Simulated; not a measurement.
# How far is PAW off for SnP?

```
Sn P
1.0
    -1.91550    1.91550    2.98150
     1.91550   -1.91550    2.98150
     1.91550    1.91550   -2.98150
Sn P
1 1
Cartesian
  0.0000 0.0000 0.0000
  0.0000 0.0000 2.5522
```

Atoms are numbered in the order listed.

The cell is COD entry 4343767, as deposited and not checked against the literature; nothing was relaxed.

No spin–orbit coupling, which matters for the heavy atoms here.

Methods: DFT, PBEsol, PAW with the program's default frozen-core files, scalar-relativistic; DFT, PBEsol, all-electron PAW with datasets made for the crystal, scalar-relativistic; DFT, PBEsol, all-electron LAPW, scalar-relativistic.

For PAW: a Γ-centred 13×13×13 k mesh, Fermi–Dirac smearing of 0.05 eV, cutoff 420 eV, no spin polarisation; the PAW files were made with PBE, and the program remakes their frozen cores for this functional. The crystal-made all-electron datasets (AE datasets) take a cutoff of 240 eV at this cell. LAPW targets a basis error of 0.5 meV/atom. The runs share mesh, smearing and spin set-up. Plane-wave (PAW) pressures include the program's estimate of the Pulay term.

Stress and pressure are positive in compression.

Levels count from the Fermi level.

```
                      quantity     PAW  AE datasets    LAPW
                pressure (GPa)   -0.04        -0.05   -0.04
               stress xx (GPa)   -1.19        -1.19   -1.19
               stress zz (GPa)    2.25         2.24    2.24
        force on Sn1, z (eV/Å)  -0.373       -0.372  -0.372
         force on P2, z (eV/Å)   0.373        0.372   0.372
highest filled level at Γ (eV)  -1.093       -1.093  -1.093
  lowest empty level at Γ (eV)   4.174        4.174   4.174
highest filled level at M (eV)  -3.204       -3.204  -3.204
  lowest empty level at M (eV)   2.717        2.718   2.718
highest filled level at S (eV)  -0.436       -0.437  -0.437
  lowest empty level at S (eV)   4.514        4.514   4.514
```

PAW's pressure differs from the LAPW value by about 0.01 GPa or less. Datasets made for the crystal and LAPW share parts of one code, so their agreement isn't an independent check.

Timing: 3 timed runs behind this (inputs of 2 atoms) took 26 to 60 s of wall time each, on one thread of Intel Xeon Platinum 8488C (Sapphire Rapids). Launch command: `dft run input.yaml --threads 1 --pin off --max-ram 3072MiB --backend cpu --events-out ev --progress --plain --runs-dir out`. The hosts were shared, so the times are rough. The program was a development build.
